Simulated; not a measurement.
# ZnS with oxygen replacing S — gradients around a point defect

Defect: oxygen replacing S, neutral cell, 54 atoms; a supercell of ZnS (zinc blende type, F-43m) built from a structure deposited in the COD, with the ions relaxed around the defect (PBE).

```cif
data_Zn27S26O
_symmetry_space_group_name_H-M 'F-43m'
_symmetry_Int_Tables_number 216
_cell_length_a 16.2435
_cell_length_b 16.2435
_cell_length_c 16.2435
_cell_angle_alpha 90.000
_cell_angle_beta 90.000
_cell_angle_gamma 90.000
loop_
_atom_site_label
_atom_site_type_symbol
_atom_site_symmetry_multiplicity
_atom_site_Wyckoff_symbol
_atom_site_fract_x
_atom_site_fract_y
_atom_site_fract_z
Zn1 Zn 16 e 0.4257 0.0743 0.4257
Zn3 Zn 24 g 0.7500 0.0831 0.7500
Zn5 Zn 48 h 0.7495 0.9165 0.5835
Zn14 Zn 4 d 0.7500 0.7500 0.7500
Zn18 Zn 16 e 0.0831 0.5831 0.9169
O O 4 a 0.5000 0.0000 0.5000
S29 S 48 h 0.6643 0.0006 0.6643
S32 S 16 e 0.8334 0.8334 0.6666
S36 S 16 e 0.1665 0.6665 0.8335
S42 S 24 f 0.0000 0.6669 0.0000
```

One atom of each set is listed; the run and its k-mesh use a cell of 54 atoms with edges of 11.49, 11.49, 11.49 Å.

All values are calculated (DFT, PBE, plane waves and PAW (field gradients read without the response of the frozen cores, which leaves them typically 4 to 6 % off), scalar-relativistic, 420 eV cutoff, Γ-centred 3×3×3 k-points, Fermi–Dirac smearing 0.01 eV), not measured.

C_Q = eQV_zz/h, which is 24.18 MHz for Q = 1 b and V_zz = 10²¹ V/m²; η = (V_xx − V_yy)/V_zz.

Moments used: Q(17O) = -25.58 mb; Q(67Zn) = 122.0 mb; Q(33S) = -69.40 mb.

Q: What gradients do the nuclei at and around the defect feel?

A: The run is not spin-polarised.

```
site  atoms alike  distance (Å)  to the next image (Å)  V_zz (10²¹ V/m²)     η  C_Q (MHz)
   O            1          0.00                  11.49              0.00     –          0
 Zn1            4          2.09                   9.85             -0.76  0.00      -2.23
 S29           12          3.77                   7.71              2.01  0.49      -3.37
 Zn5           12          4.48                   8.01             -0.27  0.41     -0.794
 S42            6          5.41                   8.56             0.025  0.23     -0.042
 Zn3            6          5.90                   5.90             -0.84  0.10      -2.47
 S36            4          6.63                   6.63             -0.34  0.00      0.565
Zn18            4          7.04                   7.04              0.19  0.00      0.550
```

The nearest sites are listed, then the nearest (where missing) and the farthest of each element: 8 of 10 sites, with |V_zz| up to 0.19 on the others.

In the pure host every site is cubic and has no gradient, so all of these come from the defect and its images; values under about 0.05 can also be noise of the relaxation.

The impurity has 4 Zn at 2.09 Å.

The defect repeats with the cell of 54 atoms, so it feels its images. Zn3, S36 and Zn18 lie about as near to a second image as to the first, so V_zz and η there (zeros too) aren't those beside a lone defect. The relaxation keeps the site symmetry -43m of the start, so the impurity can't leave its site; a start off the site could end lower.

The relaxation (5 steps) took 2.6 min of wall time (8.6 min of CPU time) and 6.3 GiB at its peak, on 4 threads of Intel Xeon 6975P-C (Granite Rapids) (x86_64; 16 cores open to the job, memory cap 8.0 GiB, no GPU), a shared host with a load of 0.5 a core.
